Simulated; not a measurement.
# Calculated gradients around a point defect for SiC with vanadium replacing Si

Defect: vanadium replacing Si, cell charge +1, 32 atoms; a supercell of SiC (wurtzite type, P6_3mc) built from a COD entry, with all atoms left at the host's positions.

Space group P3m1 (No. 156); a = 6.1520, c = 10.0960 Å, γ = 120.00°.

```csv
site,Wyckoff,site symmetry,x,y,z
V,1a,3m.,0.0000,0.0000,0.0000
Si2,1a,3m.,0.0000,0.0000,0.5000
Si3,3d,.m.,0.0000,0.5000,0.0000
Si4,3d,.m.,0.0000,0.5000,0.5000
Si9,3d,.m.,0.1667,0.8333,0.2500
Si10,3d,.m.,0.1667,0.8333,0.7500
Si15,1c,3m.,0.6667,0.3333,0.2500
Si16,1c,3m.,0.6667,0.3333,0.7500
C17,1a,3m.,0.0000,0.0000,0.1925
C18,1a,3m.,0.0000,0.0000,0.6925
C19,3d,.m.,0.0000,0.5000,0.1925
C20,3d,.m.,0.0000,0.5000,0.6925
C25,3d,.m.,0.1667,0.8333,0.4425
C26,3d,.m.,0.1667,0.8333,0.9425
C31,1c,3m.,0.6667,0.3333,0.4425
C32,1c,3m.,0.6667,0.3333,0.9425
```

One atom of each set is listed.

Level of theory: DFT, PBE, plane waves and PAW, scalar-relativistic, 420 eV cutoff, Γ-centred 4×4×2 k-points, Fermi–Dirac smearing 0.01 eV, cell charge +1.

Conventions: |V_zz| ≥ |V_yy| ≥ |V_xx|, η = (V_xx − V_yy)/V_zz, C_Q = eQV_zz/h.

Moments used: Q(51V) = -52.00 mb. A dash for C_Q marks nuclei without such a moment.

The last gradient column comes from a run on the pure host: its own cell of 4 atoms at the same lattice, PBE, 12×12×7 k-points, atoms as given. Small differences can come from the two k-meshes. The host run has forces up to 0.8 eV/Å, so its positions are off equilibrium and its gradients hang on them. Its pressure is 4 GPa.

Q: List the sites by distance from the defect with their parameters.

A: The run is not spin-polarised.

```json
{"site": "V", "atoms alike": "1", "distance (Å)": "0.00", "to the next image (Å)": "6.15", "V_zz (10²¹ V/m²)": "2.09", "η": "0.00", "C_Q (MHz)": "-2.63", "V_zz (η) in the pure host": "Si 1.68 (0.00)"}
{"site": "C26", "atoms alike": "3", "distance (Å)": "1.87", "to the next image (Å)": "4.73", "V_zz (10²¹ V/m²)": "-0.68", "η": "0.16", "C_Q (MHz)": "–", "V_zz (η) in the pure host": "0.24 (0.00)"}
{"site": "C17", "atoms alike": "1", "distance (Å)": "1.94", "to the next image (Å)": "6.45", "V_zz (10²¹ V/m²)": "-0.64", "η": "0.00", "C_Q (MHz)": "–", "V_zz (η) in the pure host": "0.24 (0.00)"}
{"site": "Si3", "atoms alike": "3", "distance (Å)": "3.08", "to the next image (Å)": "3.08", "V_zz (10²¹ V/m²)": "-1.38", "η": "0.10", "C_Q (MHz)": "–", "V_zz (η) in the pure host": "1.68 (0.00)"}
{"site": "Si9", "atoms alike": "3", "distance (Å)": "3.09", "to the next image (Å)": "5.33", "V_zz (10²¹ V/m²)": "1.38", "η": "0.93", "C_Q (MHz)": "–", "V_zz (η) in the pure host": "1.68 (0.00)"}
{"site": "Si10", "atoms alike": "3", "distance (Å)": "3.09", "to the next image (Å)": "5.33", "V_zz (10²¹ V/m²)": "3.38", "η": "0.01", "C_Q (MHz)": "–", "V_zz (η) in the pure host": "1.68 (0.00)"}
{"site": "C18", "atoms alike": "1", "distance (Å)": "3.10", "to the next image (Å)": "6.89", "V_zz (10²¹ V/m²)": "0.13", "η": "0.00", "C_Q (MHz)": "–", "V_zz (η) in the pure host": "0.24 (0.00)"}
{"site": "C32", "atoms alike": "1", "distance (Å)": "3.60", "to the next image (Å)": "3.60", "V_zz (10²¹ V/m²)": "-0.065", "η": "0.00", "C_Q (MHz)": "–", "V_zz (η) in the pure host": "0.24 (0.00)"}
{"site": "C19", "atoms alike": "3", "distance (Å)": "3.64", "to the next image (Å)": "3.64", "V_zz (10²¹ V/m²)": "0.44", "η": "0.53", "C_Q (MHz)": "–", "V_zz (η) in the pure host": "0.24 (0.00)"}
{"site": "C31", "atoms alike": "1", "distance (Å)": "5.71", "to the next image (Å)": "5.71", "V_zz (10²¹ V/m²)": "0.46", "η": "0.00", "C_Q (MHz)": "–", "V_zz (η) in the pure host": "0.24 (0.00)"}
{"site": "Si4", "atoms alike": "3", "distance (Å)": "5.91", "to the next image (Å)": "5.91", "V_zz (10²¹ V/m²)": "2.06", "η": "0.04", "C_Q (MHz)": "–", "V_zz (η) in the pure host": "1.68 (0.00)"}
```

The nearest sites are listed, then the nearest (where missing) and the farthest of each element: 11 of 16 sites, with |V_zz| up to 1.92 on the others.

Against the pure host, among the host's own atoms, the gradient tensor moves most on Si10 at 3.09 Å, by 1.72 along its most changed direction (V_zz from 1.68 to 3.38); on Si4, the farthest listed (5.91 Å), it moves by 0.38. On C26 and Si3 the largest value lies along another axis than in the host, so the two V_zz can't be compared directly. On C17 and C32 the defect's part outweighs the host's, and V_zz turns sign along the same axis.

The impurity has 4 C at 1.87–1.94 Å; also 1 C at 3.10 Å.

The defect repeats with the cell of 32 atoms, so it feels its images. Si3, C32, C19, C31 and Si4 lie about as near to a second image as to the first, so V_zz and η there (zeros too) aren't those beside a lone defect. A uniform background compensates the cell's charge. The cell keeps the host's lattice, and with the defect in it the PBE pressure is 8 GPa (in a charged cell this depends on the convention for the mean potential). The neighbours have not yet relaxed around the defect (largest force 1.5 eV/Å), and relaxing can change the values around it severalfold. Where η is near 1 the sign of V_zz means little.

Hardware: 1 thread of Arm Neoverse V2 (aarch64; 8 cores open to the job, memory cap 3.0 GiB, no GPU), a shared host with a load of 0.5 a core. Wall time 33 s, CPU time 33 s, peak memory 0.66 GiB.
